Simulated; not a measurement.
## YS under compression and expansion

```
Y S
1.0
     0.00000    2.76250    2.76250
     2.76250    0.00000    2.76250
     2.76250    2.76250    0.00000
Y S
1 1
Direct
  0.50000 0.50000 0.50000
  0.00000 0.00000 0.00000
```

The conventional cell has a = 5.525 Å, b = 5.525 Å, c = 5.525 Å, α = 90.00°, β = 90.00°, γ = 90.00°. Y (atom 1) has 6 S at 2.76 Å as nearest neighbours. Around S (atom 2) lie 6 Y at 2.76 Å.

Structure from Materials Project entry mp-1534 (possibly hypothetical), not relaxed further.

Spin polarisation is left out, and whether a magnetic state lies lower isn't shown here.

All numbers are computed: DFT, LDA, all-electron LAPW, scalar-relativistic; DFT, LDA, PAW with the program's default frozen-core files, scalar-relativistic.

For LAPW: a Γ-centred 10×10×10 k mesh, Fermi–Dirac smearing of 0.03 eV, basis error target 0.25 meV/atom, no spin polarisation. PAW takes a cutoff of 420 eV at this cell (files made with PBE, cores remade for this functional). The runs share mesh, smearing and spin set-up. Plane-wave (PAW) pressures include the program's estimate of the Pulay term.

The cell above is scaled evenly, with fractional coordinates and shape held.

```
V/V(cell)  V (Å³/atom)  P, LAPW (GPa)  P, PAW (GPa)  free energy over the lowest listed, PAW (meV/atom)
   0.9500       20.028          -0.83         -0.84                                                 0.0
   0.9750       20.555          -3.44         -3.46                                                 7.2
   1.0000       21.082          -5.71         -5.73                                                22.4
   1.0250       21.609              ?             ?                                                   ?
   1.0500       22.136          -9.39         -9.40                                                72.7
```

**Question.** Fill in the row V/V(cell) = 1.0250.

**Answer.** P, LAPW (GPa) = -7.68, P, PAW (GPa) = -7.69, free energy over the lowest listed, PAW (meV/atom) = 44.5.

Cost: 10 timed runs behind this (inputs of 2 atoms) needed 2.8 to 15 s of wall time each (median 11 s), on one thread (processor not recorded). The program was a development build.
